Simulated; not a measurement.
# Cd2TeSe (P-4m2): notebook

The runs below take Cd2TeSe through single point, equation of state, with PBEsol.

All numbers are computed with an electronic-structure code; they aren't measurements. Logs are shortened: lines on timing, memory, paths and dates and some standing lists are left out, and cuts for length are marked.

## 1. The structure

Symmetry: P-4m2, No. 115, tetragonal system. Conventional cell: a = 4.500 Å, b = 4.500 Å, c = 6.326 Å, α = 90.00°, β = 90.00°, γ = 90.00°. Te (site symmetry -4m2) is surrounded by 4 Cd at 2.82 Å. Cd (site symmetry 2mm) has 2 Se at 2.69 Å and 2 Te at 2.82 Å as nearest neighbours. Se (site symmetry -4m2) is surrounded by 4 Cd at 2.69 Å.

The cell comes from a database or a generator and needn't be the stable form of this composition.

## 2. Single point, PBEsol, 30.10 Å³/atom (volume scaled by 0.94)

input.yaml reads:

```yaml
crystal:
  lattice:
    - [4.4079929905, 0.0, 0.0]
    - [0.0, 4.4079929905, 0.0]
    - [0.0, 0.0, 6.1972862176]
  atoms:
    - { symbol: Te, position: [0.0, 0.0, 0.5] }
    - { symbol: Cd, position: [0.0, 0.5, 0.2323151] }
    - { symbol: Cd, position: [0.5, 0.0, 0.7676849] }
    - { symbol: Se, position: [0.5, 0.5, 0.0] }
hamiltonian:
  xc: pbesol
  pseudopotentials: { kind: paw }
kpoints:
  mp_grid: { grid: [6, 6, 4] }
scf:
  occupations: { method: fermi_dirac, width: 0.05 }
output:
  forces: true
  stress: true
  eigenvalues: true
```

Potentials or basis: built-in PAW.

The run is started by

```bash
$ dft run input.yaml --threads 2 --pin off --max-ram 5632MiB --backend cpu --events-out ev --progress --plain --runs-dir out
```

The log of the run:

```text
Warning: RAYON_NUM_THREADS=2 ignored (pool sized by the plan → 2); use --threads N
Engine: dft, x86_64-unknown-linux-gnu
Pseudopotentials: kind: paw
Pseudopotential: Te, paw, valence charge 16, recommended cutoff 420 eV (normal), Te.paw
Pseudopotential: Cd, paw, valence charge 20, recommended cutoff 420 eV (normal), Cd.paw
Pseudopotential: Se, paw, valence charge 16, recommended cutoff 420 eV (normal), Se.paw
Functional definition: PBEsol
  exchange = pbesol_x
  correlation = pbesol_c
Crystal: 4 atoms, lattice volume = 120.416 Å³
Basis set: ecut = 420 eV, 2397 PW (Γ), exchange–correlation on 60×60×90 points (8 copies of the dense FFT grid, shifted against one another)
Bands: 44, of which v1, the nominal top of the filled ones, is band 36 counted from 1 (35 counted from 0)
Symmetry: 8 space group operations
Space group: P-4m2 (ITA 115), of the structure as read, at distance tolerance 4.9e-5 Å
k-points: 30 of 144 (time reversal used)
Non-local potential: Te, projectors of the file, l = 0: 2, l = 1: 2, l = 2: 2, l = 3: 2
Non-local potential: Cd, projectors of the file, l = 0: 3, l = 1: 2, l = 2: 2, l = 3: 1
Non-local potential: Se, projectors of the file, l = 0: 2, l = 1: 2, l = 2: 3, l = 3: 1
PAW form: soft (Blöchl's): semilocal exchange-correlation on the pseudo side does not see the compensation charge
PAW frozen core: Te, regenerated for the run's functional, and the local potential with it (the file was generated under x = pbe(κ = 0.804, μ = 0.2195149727645171), c = pbe(β = 0.06672455060314922))
PAW frozen core: Cd, regenerated for the run's functional, and the local potential with it (the file was generated under x = pbe(κ = 0.804, μ = 0.2195149727645171), c = pbe(β = 0.06672455060314922))
PAW frozen core: Se, regenerated for the run's functional, and the local potential with it (the file was generated under x = pbe(κ = 0.804, μ = 0.2195149727645171), c = pbe(β = 0.06672455060314922))
PAW one-centre angular grid: Te, 590 points (default); XC on 64 Gauss nodes
PAW one-centre angular grid: Cd, 590 points (default); XC on 64 Gauss nodes
PAW one-centre angular grid: Se, 590 points (default); XC on 64 Gauss nodes
Initial density: superposition of atomic densities (neutral atoms: chi_scale 0, normalization atom), corrected by the library's trained network
Initial wavefunctions: pseudopotential atomic-orbital guess
Functional: x = pbesol(κ = 0.804, μ = 0.12345679012345678), c = pbesol(β = 0.046)
SCF iter   1: F=—  HF=-28695.681841 eV  |F-HF|=—  |Δ(HF+E_count)|=         —  Δρ=3.94e-3  dr2=2.26e-2  ethr=1.77e-3  ⟨swp⟩=7.7  Hψ=5304  notcnv=0  defer=10
preconditioner: auto → Resta (q_TF=auto, 2.504 Å⁻¹)  ε∞=4.0  [insulator: Δε(μ)=0.441 eV  Ē_g=11.761 eV  σ=0.050 eV  W_gap=0.97  n_scr=36 (ndim 8)  ℏωp=20.3 eV  f_vac=0.185  D(μ)=0.01/eV (n_scr^D=0)  ε∞_Penn≈4.0]
SCF iter   2: F=—  HF=-28695.675799 eV  |F-HF|=—  |Δ(HF+E_count)|=   6.04e-3  Δρ=1.57e-3  dr2=4.75e-3  ethr=3.14e-5  ⟨swp⟩=2.0  Hψ=2213  notcnv=0  defer=62
SCF iter   3: F=—  HF=-28695.675071 eV  |F-HF|=—  |Δ(HF+E_count)|=   7.29e-4  Δρ=4.83e-4  dr2=4.87e-4  ethr=6.60e-6  ⟨swp⟩=2.0  Hψ=1752  notcnv=0  defer=34
automatic band count: iteration 3 solves 43 bands in place of 44: the levels show a gap, and the empty bands left out lie too high to hold charge; the band table lists the bands solved (type scf.n_extra_bands for more)
SCF iter   4: F=—  HF=-28695.675226 eV  |F-HF|=—  |Δ(HF+E_count)|=   1.56e-4  Δρ=1.89e-4  dr2=7.47e-5  ethr=6.76e-7  ⟨swp⟩=2.0  Hψ=1932  notcnv=0  defer=34
SCF iter   5: F=—  HF=-28695.675275 eV  |F-HF|=—  |Δ(HF+E_count)|=   4.88e-5  Δρ=7.93e-5  dr2=1.22e-5  ethr=1.04e-7  ⟨swp⟩=2.0  Hψ=2081  notcnv=0  defer=34
SCF iter   6: F=—  HF=-28695.675285 eV  |F-HF|=—  |Δ(HF+E_count)|=   1.03e-5  Δρ=3.28e-5  dr2=1.40e-6  ethr=1.69e-8  ⟨swp⟩=2.0  Hψ=2081  notcnv=0  defer=34
SCF iter   7: F=—  HF=-28695.675287 eV  |F-HF|=—  |Δ(HF+E_count)|=   2.00e-6  Δρ=9.19e-6  dr2=1.11e-7  ethr=1.95e-9  ⟨swp⟩=2.5  Hψ=2022  notcnv=0  defer=34
SCF iter   8: F=-28695.675288 eV  HF=-28695.675288 eV  |F-HF|=1.69e-8  |Δ(HF+E_count)|=   2.34e-7  Δρ=2.29e-6  dr2=7.94e-9  ethr=1.39e-10  ⟨swp⟩=9.1  Hψ=5228  notcnv=0
SCF 1 converged in 8 iterations: F = -28695.675288 eV  dr2 = 7.94e-9
SCF converged after 8 iterations
Free energy (F): -28695.675288 eV
Harris-Foulkes:  -28695.675288 eV  (|F-HF|=1.69e-8)
Internal energy: -28695.675149 eV  (E = F + TS)
E sigma→0 (E₀):  -28695.675218 eV
Entropy (-TS):   -0.000139 eV (-0.035 meV/atom)
Fermi energy:    8.103980 eV
--- Per-component energies (eV) ---
  E_band       = -1662.613878
  E_kinetic    = 1310.584657
  E_local      = -11715.010562  (includes V_loc(G=0)·N_el)
  E_nonlocal   = -827.264170
  E_hartree    = 5727.981703
  E_xc         = -577.907521
  E_vxc        = -644.777327  (∫ρ·V_xc dr)
  E_paw        = -14480.585822  (= ΣΔE_a)
  E_vpaw       = -1242.109674  (= ΣTr[D̂ρ^β])
  E_aug_tail   = -0.000761  (compensation charges beyond the density's cutoff)
  E_ewald      = -8135.539856
  E_core_change = 2.067185  (= ΣΔE_core)
  E_smearing   = -0.000139  (= −TS)
  E_closure    = 0.000000  (closes the sum)
  Σ components = -28695.675288   (vs F -28695.675288, Δ=0.00e0)
--- Forces (eV/Å), atoms counted from 1 ---
  atom   1  Te     0.00000000     0.00000000     0.00000000
  atom   2  Cd    -0.00000000     0.00000000    -0.01270345
  atom   3  Cd    -0.00000000     0.00000000     0.01270345
  atom   4  Se     0.00000000     0.00000000     0.00000000
  max |Σ_I F_I| component: 3.30e-17 eV/Å
--- Stress (GPa, compression-positive) ---
        1.546405       0.000000      -0.000000
        0.000000       1.546405       0.000000
       -0.000000       0.000000       1.540290
  P = ⅓ Tr σ = 1.5444 GPa (15.444 kbar)
--- Band table (eV; the first three rows and the last of 30) ---
  k-point 0: bands = ["-94.0552", "-94.0552", "-55.1648", "-55.1648", "-55.1542", "-55.1539", "-55.1365", "-55.1365", "-39.2472", "-39.2432", "-39.2299", "-39.2299", "-39.2212", "-28.0526", "-28.0526", "-28.0481", "-28.0348", "-28.0242", "-4.9158", "-3.1560", "-0.4187", "-0.4187", "-0.4115", "-0.2390", "-0.1855", "-0.1855", "-0.0766", "-0.0754", "-0.0224", "0.3857", "3.4339", "5.7214", "5.7214", "7.7687", "7.8413", "7.8413", "8.3076", "10.5736", "10.8586", "12.9566", "12.9714", "12.9714", "16.0991"]
  k-point 1: bands = ["-94.0552", "-94.0552", "-55.1648", "-55.1648", "-55.1541", "-55.1540", "-55.1365", "-55.1365", "-39.2472", "-39.2432", "-39.2299", "-39.2299", "-39.2212", "-28.0526", "-28.0526", "-28.0481", "-28.0348", "-28.0242", "-4.8959", "-3.1711", "-0.3904", "-0.3904", "-0.3695", "-0.2286", "-0.2220", "-0.2220", "-0.0866", "-0.0699", "-0.0279", "0.1839", "3.9301", "5.9247", "5.9247", "6.4739", "7.4895", "7.4895", "9.6627", "10.7882", "11.0505", "12.2532", "13.5065", "13.5065", "15.8231"]
  k-point 2: bands = ["-94.0552", "-94.0552", "-55.1648", "-55.1648", "-55.1541", "-55.1540", "-55.1365", "-55.1365", "-39.2472", "-39.2432", "-39.2299", "-39.2299", "-39.2211", "-28.0526", "-28.0526", "-28.0481", "-28.0348", "-28.0242", "-4.8754", "-3.1869", "-0.3358", "-0.3358", "-0.2846", "-0.2846", "-0.2608", "-0.2472", "-0.0930", "-0.0624", "-0.0364", "-0.0355", "4.8649", "5.2900", "6.2572", "6.2572", "7.0254", "7.0254", "10.7788", "10.9680", "11.3244", "11.5044", "14.5148", "14.5148", "14.9167"]
  k-point 29: bands = ["-94.0552", "-94.0552", "-55.1649", "-55.1648", "-55.1540", "-55.1540", "-55.1366", "-55.1365", "-39.2471", "-39.2432", "-39.2300", "-39.2300", "-39.2211", "-28.0530", "-28.0530", "-28.0474", "-28.0332", "-28.0246", "-4.6415", "-2.8726", "-0.2864", "-0.2565", "-0.2565", "-0.1960", "-0.1079", "-0.1079", "-0.0731", "-0.0731", "0.3735", "0.6131", "3.4940", "3.4940", "5.3164", "5.3727", "5.3727", "5.5076", "12.3810", "12.3810", "12.3827", "12.8708", "13.6566", "13.8497", "14.7511"]
```

Run time: 13 s. Hardware: 2 threads of Intel Xeon at 2.50GHz (Skylake/Cascade Lake), shared host; peak memory 0.46 GiB.

Results:

| Property | Result |
| --- | --- |
| Free energy | -28695.6753 eV |
| Pressure | 1.5 GPa |
| Largest force | 0.013 eV/Å |
| Band gap on the k mesh | 0.47 eV, direct |

Caveat: spin-orbit coupling is left out, which moves the levels of the heavy elements; the PAW data sets come from PBE, with cores solved anew for the run's functional, which leaves a small shift of forces and pressure.

## 3. Single point, PBEsol, 30.74 Å³/atom (volume scaled by 0.96)

input.yaml, as its differences from that of step 2:

```diff
@@ -2,5 +2,5 @@
   lattice:
-    - [4.4079929905, 0.0, 0.0]
-    - [0.0, 4.4079929905, 0.0]
-    - [0.0, 0.0, 6.1972862176]
+    - [4.4390362174, 0.0, 0.0]
+    - [0.0, 4.4390362174, 0.0]
+    - [0.0, 0.0, 6.2409305162]
   atoms:
@@ -21 +21,5 @@
   eigenvalues: true
+  write_density: true
+  write_potential: true
+  elf: true
+  volumetric_format: npy
```

Potentials or basis: built-in PAW.

The run is started by

```bash
$ dft run input.yaml --threads 2 --pin off --max-ram 5632MiB --backend cpu --events-out ev --progress --plain --runs-dir out
```

It took 20 s on 2 threads of Intel Xeon at 2.50GHz (Skylake/Cascade Lake), shared host; peak memory 0.48 GiB.

Results (log left out):

```
Free energy            : -28695.6913 eV
Pressure               : 0.5 GPa
Band gap on the k mesh : 0.42 eV, direct
```

Caveat: spin-orbit coupling is left out, which moves the levels of the heavy elements; the PAW data sets come from PBE, with cores solved anew for the run's functional, which leaves a small shift of forces and pressure.

## 4. Single point, PBEsol, 31.38 Å³/atom (volume scaled by 0.98)

input.yaml, as its differences from that of step 3:

```diff
@@ -2,5 +2,5 @@
   lattice:
-    - [4.4390362174, 0.0, 0.0]
-    - [0.0, 4.4390362174, 0.0]
-    - [0.0, 0.0, 6.2409305162]
+    - [4.4696512277, 0.0, 0.0]
+    - [0.0, 4.4696512277, 0.0]
+    - [0.0, 0.0, 6.2839727765]
   atoms:
@@ -21,5 +21 @@
   eigenvalues: true
-  write_density: true
-  write_potential: true
-  elf: true
-  volumetric_format: npy
```

The run is started by

```bash
$ dft run input.yaml --threads 2 --pin off --max-ram 5632MiB --backend cpu --events-out ev --progress --plain --runs-dir out
```

Wall time 13 s (2 threads of Intel Xeon at 2.50GHz (Skylake/Cascade Lake), shared host); peak memory 0.47 GiB.

It converged, with:

```yaml
Free_energy: -28695.6910 eV
Pressure: -0.5 GPa
Largest_force: 0.010 eV/Å
Band_gap_on_the_k_mesh: 0.38 eV, direct
```

Caveat: spin-orbit coupling is left out, which moves the levels of the heavy elements; the PAW data sets come from PBE, with cores solved anew for the run's functional, which leaves a small shift of forces and pressure.

## 5. Single point, PBEsol, 32.03 Å³/atom

input.yaml, as its differences from that of step 4:

```diff
@@ -2,5 +2,5 @@
   lattice:
-    - [4.4696512277, 0.0, 0.0]
-    - [0.0, 4.4696512277, 0.0]
-    - [0.0, 0.0, 6.2839727765]
+    - [4.49985249, 0.0, 0.0]
+    - [0.0, 4.49985249, 0.0]
+    - [0.0, 0.0, 6.32643334]
   atoms:
@@ -21 +21,5 @@
   eigenvalues: true
+  write_density: true
+  write_potential: true
+  elf: true
+  volumetric_format: npy
```

The run is started by

```bash
$ dft run input.yaml --threads 2 --pin off --max-ram 5632MiB --backend cpu --events-out ev --progress --plain --runs-dir out
```

Wall time 18 s (2 threads of Intel Xeon at 2.50GHz (Skylake/Cascade Lake), shared host); peak memory 0.48 GiB.

The run converged. Its results:

```yaml
Free_energy: -28695.6765 eV
Pressure: -1.3 GPa
Largest_force: 0.019 eV/Å
Band_gap_on_the_k_mesh: 0.34 eV, direct
```

Caveat: spin-orbit coupling is left out, which moves the levels of the heavy elements; the PAW data sets come from PBE, with cores solved anew for the run's functional, which leaves a small shift of forces and pressure.

## 6. Single point, PBEsol, 32.67 Å³/atom (volume scaled by 1.02)

input.yaml, as its differences from that of step 5:

```diff
@@ -2,5 +2,5 @@
   lattice:
-    - [4.49985249, 0.0, 0.0]
-    - [0.0, 4.49985249, 0.0]
-    - [0.0, 0.0, 6.32643334]
+    - [4.5296537061, 0.0, 0.0]
+    - [0.0, 4.5296537061, 0.0]
+    - [0.0, 0.0, 6.3683314706]
   atoms:
@@ -21,5 +21 @@
   eigenvalues: true
-  write_density: true
-  write_potential: true
-  elf: true
-  volumetric_format: npy
```

Potentials or basis: built-in PAW.

The run is started by

```bash
$ dft run input.yaml --threads 2 --pin off --max-ram 5632MiB --backend cpu --events-out ev --progress --plain --runs-dir out
```

Run time: 13 s. Hardware: 2 threads of Intel Xeon at 2.50GHz (Skylake/Cascade Lake), shared host; peak memory 0.47 GiB.

The run converged. Its results:

```
Free energy            : -28695.6492 eV
Pressure               : -2.1 GPa
Largest force          : 0.027 eV/Å
Band gap on the k mesh : 0.30 eV, direct
```

Caveat: spin-orbit coupling is left out, which moves the levels of the heavy elements; the PAW data sets come from PBE, with cores solved anew for the run's functional, which leaves a small shift of forces and pressure.

## 7. Single point, PBEsol, 33.31 Å³/atom (volume scaled by 1.04)

input.yaml, as its differences from that of step 6:

```diff
@@ -2,5 +2,5 @@
   lattice:
-    - [4.5296537061, 0.0, 0.0]
-    - [0.0, 4.5296537061, 0.0]
-    - [0.0, 0.0, 6.3683314706]
+    - [4.559067866, 0.0, 0.0]
+    - [0.0, 4.559067866, 0.0]
+    - [0.0, 0.0, 6.4096854311]
   atoms:
@@ -21 +21,5 @@
   eigenvalues: true
+  write_density: true
+  write_potential: true
+  elf: true
+  volumetric_format: npy
```

The run is started by

```bash
$ dft run input.yaml --threads 2 --pin off --max-ram 5632MiB --backend cpu --events-out ev --progress --plain --runs-dir out
```

Wall time 19 s (2 threads of Intel Xeon at 2.50GHz (Skylake/Cascade Lake), shared host); peak memory 0.49 GiB.

Results (log left out):

```yaml
Free_energy: -28695.6106 eV
Pressure: -2.7 GPa
Largest_force: 0.035 eV/Å
Band_gap_on_the_k_mesh: 0.26 eV, direct
```

Caveat: spin-orbit coupling is left out, which moves the levels of the heavy elements; the PAW data sets come from PBE, with cores solved anew for the run's functional, which leaves a small shift of forces and pressure.

## 8. Single point, PBEsol, 33.95 Å³/atom (volume scaled by 1.06)

input.yaml, as its differences from that of step 7:

```diff
@@ -2,5 +2,5 @@
   lattice:
-    - [4.559067866, 0.0, 0.0]
-    - [0.0, 4.559067866, 0.0]
-    - [0.0, 0.0, 6.4096854311]
+    - [4.5881072978, 0.0, 0.0]
+    - [0.0, 4.5881072978, 0.0]
+    - [0.0, 0.0, 6.4505125537]
   atoms:
@@ -21,5 +21 @@
   eigenvalues: true
-  write_density: true
-  write_potential: true
-  elf: true
-  volumetric_format: npy
```

The run is started by

```bash
$ dft run input.yaml --threads 2 --pin off --max-ram 5632MiB --backend cpu --events-out ev --progress --plain --runs-dir out
```

Run time: 15 s. Hardware: 2 threads of Intel Xeon at 2.50GHz (Skylake/Cascade Lake), shared host; peak memory 0.47 GiB.

Results (log left out):

```
Free energy            : -28695.5619 eV
Pressure               : -3.3 GPa
Largest force          : 0.041 eV/Å
Band gap on the k mesh : 0.22 eV, direct
```

Caveat: spin-orbit coupling is left out, which moves the levels of the heavy elements; the PAW data sets come from PBE, with cores solved anew for the run's functional, which leaves a small shift of forces and pressure.

## 9. Equation of state, PBEsol

Potentials or basis: built-in PAW.

This step only gathers the single runs of the series.

What came out:

| Quantity | Value |
| --- | --- |
| Equilibrium volume | 31.05 Å³/atom |
| Bulk modulus at fixed shape and positions | 46 GPa |
| Pressure derivative of the bulk modulus | 4.8 |

Energy against volume, from the lowest point:
```
volume (Å³/atom)  energy (meV/atom)
          30.104               3.99
          30.744               0.00
          31.385               0.05
          32.025               3.69
          32.666              10.51
          33.306              20.17
          33.947              32.33
```

Caveat: the cell was scaled at fixed shape and fractional positions, which overstates the stiffness of a crystal with free parameters, most of all of layers and chains.
